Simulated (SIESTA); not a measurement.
Crystal: MoPt.

```
CELL_PARAMETERS angstrom
2.82147 0.00000 0.00000
-1.41074 2.44347 0.00000
0.00000 0.00000 4.52709
ATOMIC_POSITIONS crystal
Pt 0.33333 0.66667 0.50000
Mo 0.66667 0.33333 0.00000
```

The cell comes from a database or a generator and needn't be the stable form of this composition.

Base run:

```yaml
Program: SIESTA 5.4.2
Functional: LDA
Potentials_or_basis: PseudoDojo 0.4 standard (LDA files)
Basis: DZP (energy shift 0.003 Ry; two zetas on semicore shells)
Grid_cutoff: 800 Ry
Energy_shift: 0.003 Ry
k_mesh: 11 × 11 × 6
Occupations: fermi-dirac, width 0.05 eV
Spin: no spin polarisation
```

Its results: band gap on the k mesh none (metal or under the smearing width); pressure -13.3 GPa.

Q: The run is repeated on the same cell with these changes: functional from LDA to PBEsol; potentials or basis from PseudoDojo 0.4 standard (LDA files) to PseudoDojo 0.4 standard (PBEsol files). What comes out?

A: Band gap on the k mesh none (metal or under the smearing width); pressure -8.5 GPa.

Caveats: short orbitals over semicore shells can move pressures by several GPa; the basis of atomic orbitals isn't converged, which shifts pressures, moduli and gaps.

Not every run made on this cell is shown here.

Wall times with 2 atoms in the input: LDA band structure, 85 s on one thread of Arm Neoverse V2; PBEsol band structure, 2.3 min on one thread of Intel Xeon Platinum 8259CL (Skylake/Cascade Lake). Launch command: `siesta < MoPt.fdf > MoPt.out 2>&1`. This isn't a like-for-like benchmark. The hosts were shared with other jobs, which can slow a run.
